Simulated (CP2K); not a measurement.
## MoP in CP2K: convergence with rel cutoff ry

Input of the first run (rel cutoff ry 20); the others differ in this setting and in those tied to it:

The input mop_converge.inp:

```
&GLOBAL
  PROJECT mop_converge
  RUN_TYPE ENERGY_FORCE
  PRINT_LEVEL LOW
&END GLOBAL
&FORCE_EVAL
  METHOD QS
  STRESS_TENSOR ANALYTICAL
  &DFT
    BASIS_SET_FILE_NAME BASIS_MOLOPT_UZH
    POTENTIAL_FILE_NAME POTENTIAL_UZH
    &MGRID
      CUTOFF 450
      REL_CUTOFF 20
      NGRIDS 5
    &END MGRID
    &QS
      METHOD GPW
      EPS_DEFAULT 1.0E-9
    &END QS
    &KPOINTS
      SCHEME MONKHORST-PACK 7 7 6
      GAMMA_CENTERED T
      SYMMETRY T
      SYMMETRY_BACKEND SPGLIB
    &END KPOINTS
    &SCF
      SCF_GUESS ATOMIC
      EPS_SCF 1.0E-6
      MAX_SCF 100
      ADDED_MOS 13
      CHOLESKY OFF
      EPS_EIGVAL 1.0E-7
      &DIAGONALIZATION ON
        ALGORITHM STANDARD
      &END DIAGONALIZATION
      &MIXING ON
        METHOD BROYDEN_MIXING
        ALPHA 0.4
        BETA 1.5
        NBUFFER 8
      &END MIXING
      &SMEAR ON
        METHOD FERMI_DIRAC
        ELECTRONIC_TEMPERATURE 580.23
      &END SMEAR
    &END SCF
    &XC
      &XC_FUNCTIONAL PBE
      &END XC_FUNCTIONAL
    &END XC
    &PRINT
      &KPOINTS ON
      &END KPOINTS
      &MULLIKEN ON
      &END MULLIKEN
      &MO ON
        ENERGIES T
        OCCUPATION_NUMBERS T
        &EACH
          QS_SCF 0
        &END EACH
        ADD_LAST NUMERIC
      &END MO
    &END PRINT
  &END DFT
  &SUBSYS
    &CELL
      A 3.2230000000 0.0000000000 0.0000000000
      B -1.6115000000 2.7911998764 0.0000000000
      C 0.0000000000 0.0000000000 3.1910000000
      PERIODIC XYZ
    &END CELL
    &COORD
      SCALED
      Mo  -0.0416870000 -0.0208170000 -0.0056530000
      P   0.3276890000 0.6895950000 0.4895800000
    &END COORD
    &KIND Mo
      BASIS_SET DZVP-MOLOPT-PBE-GTH-q14
      POTENTIAL GTH-PBE-q14
    &END KIND
    &KIND P
      BASIS_SET DZVP-MOLOPT-PBE-GTH-q5
      POTENTIAL GTH-PBE-q5
    &END KIND
    &PRINT
      &ATOMIC_COORDINATES ON
      &END ATOMIC_COORDINATES
      &CELL ON
      &END CELL
    &END PRINT
  &END SUBSYS
  &PRINT
    &FORCES ON
    &END FORCES
    &STRESS_TENSOR ON
    &END STRESS_TENSOR
  &END PRINT
&END FORCE_EVAL
```

Potentials or basis: POTENTIAL_UZH Mo GTH-PBE-q14, P GTH-PBE-q5; DZVP-MOLOPT-PBE-GTH basis.

Command:

```bash
$ OMP_NUM_THREADS=1 cp2k.psmp -i mop_converge.inp -o mop_converge.out
```

The cell isn't the ideal one: atoms moved at random, drawn with an rms of 0.1 Å.

Hardware: 1 thread of Arm Neoverse V1, with other jobs on the host.

Question: The values tried are 20, 30, 40, 50, 60, 80, 100, loosest first. From which on does the pressure stay within 0.1 GPa of the tightest run that finished?

Answer: From 40 on.

```tsv
rel cutoff ry	energy less the tightest run, at zero smearing (meV/atom)	pressure (GPa)	largest force (eV/Å)	SCF cycles	CPU time (s)	peak memory (GiB)
20	3.43	6.37	1.881	13	36	0.26
30	-2.36	6.74	1.840	13	37	0.26
40	0.08	6.43	1.840	13	39	0.26
50	0.00	6.44	1.840	13	42	0.26
60	0.00	6.44	1.840	13	46	0.26
80	0.00	6.44	1.840	13	56	0.26
100	0.00	6.44	1.840	13	62	0.26
```

Against the tightest run, the energy stays within 1 meV/atom from 40 on; the largest force stays within 0.005 eV/Å from 30 on. The tightest run that finished is the yardstick and may itself not be fully converged.

Caveat, for the tightest run too: the basis of atomic orbitals isn't converged, which shifts pressures, moduli and gaps.
